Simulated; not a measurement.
# HfCo: equation of state

One table from this session's results is given with a row withheld; the runs are named, their logs left out.

Program: an electronic-structure code. Level of theory: DFT PBE, scalar-relativistic. These are calculated values, not measurements.

1 further run of the same task is left out (it didn't finish). Runs told in other sessions of the task aren't counted.

## Starting point

It takes space group Pm-3m (No. 221, cubic). The conventional cell has a = 3.164 Å, b = 3.164 Å, c = 3.164 Å, α = 90.00°, β = 90.00°, γ = 90.00°. Hf (site symmetry m-3m) has 8 Co at 2.74 Å in its first shell of neighbours. Co (site symmetry m-3m) is surrounded by 8 Hf at 2.74 Å.

As a file:

```
CELL_PARAMETERS angstrom
3.16400 0.00000 0.00000
0.00000 3.16400 0.00000
0.00000 0.00000 3.16400
ATOMIC_POSITIONS crystal
Hf 0.50000 0.50000 0.50000
Co 0.00000 0.00000 0.00000
```

Structure: COD 1525530, as refined from experiment and not relaxed.

Atoms are numbered in the order of the input: Hf1, Co2.

Set-up of the first run:

Input file input.yaml:

```yaml
crystal:
  lattice:
    - [3.0999598914, 0.0, 0.0]
    - [0.0, 3.0999598914, 0.0]
    - [0.0, 0.0, 3.0999598914]
  atoms:
    - { symbol: Hf, position: [0.5, 0.5, 0.5] }
    - { symbol: Co, position: [0.0, 0.0, 0.0], spin: 2.0 }
magnetization:
  spin_polarized: true
kpoints:
  mp_grid: { grid: [12, 12, 12] }
scf:
  occupations: { method: fermi_dirac, width: 0.05 }
hamiltonian:
  xc: pbe
  pseudopotentials: { kind: all_electron, lapw: { basis_error: 0.001 } }
output:
  forces: true
  stress: true
  eigenvalues: true
```

Launch:

```console
$ dft run input.yaml --threads 1 --pin off --max-ram 3072MiB --backend cpu --events-out ev --progress --plain --runs-dir out
```

Steps of the session up to this table: Volume × 0.9405, LAPW; Volume × 0.9405, PAW; Volume × 0.9405, crystal datasets; Volume × 0.98, LAPW; Volume × 0.98, PAW; Volume × 1.02, LAPW; Volume × 1.02, PAW; Volume × 1.06, LAPW; Volume × 1.06, PAW; Volume × 1.06, crystal datasets.

One of the session's tables, all rows but one given; the rest of the session is left out.

It belongs to the step «The equation of state». 

```
          method  volume (Å³/atom)  moment Hf1 (μB)  moment Co2 (μB)
            LAPW            14.895            -0.04             0.68
            LAPW            15.520            -0.06             1.04
            LAPW            15.837            -0.07             1.08
            LAPW            16.154            -0.09             1.12
            LAPW            16.787            -0.12             1.17
             PAW            14.895            -0.03             0.60
             PAW            15.520            -0.04             1.00
             PAW            15.837            -0.05             1.06
             PAW            16.154            -0.06             1.10
             PAW            16.787            -0.08             1.16
crystal datasets            14.895            -0.03             0.68
crystal datasets            15.837            -0.05             1.08
crystal datasets            16.787                ?                ?
```

Q: Estimate the row for crystal datasets, 16.787 from the others.

The run gave: moment Hf1 (μB): -0.08; moment Co2 (μB): 1.17.

Caveats from the session: Warnings in the runs' records: gradients without spin orbit, crystal datasets made.

Time and hardware: 13 timed runs behind this (inputs of 2 atoms) needed 14 s to 2 min of wall time each (median 71 s), on one thread of Arm Neoverse V2. The hosts were shared, and the program was a development build.
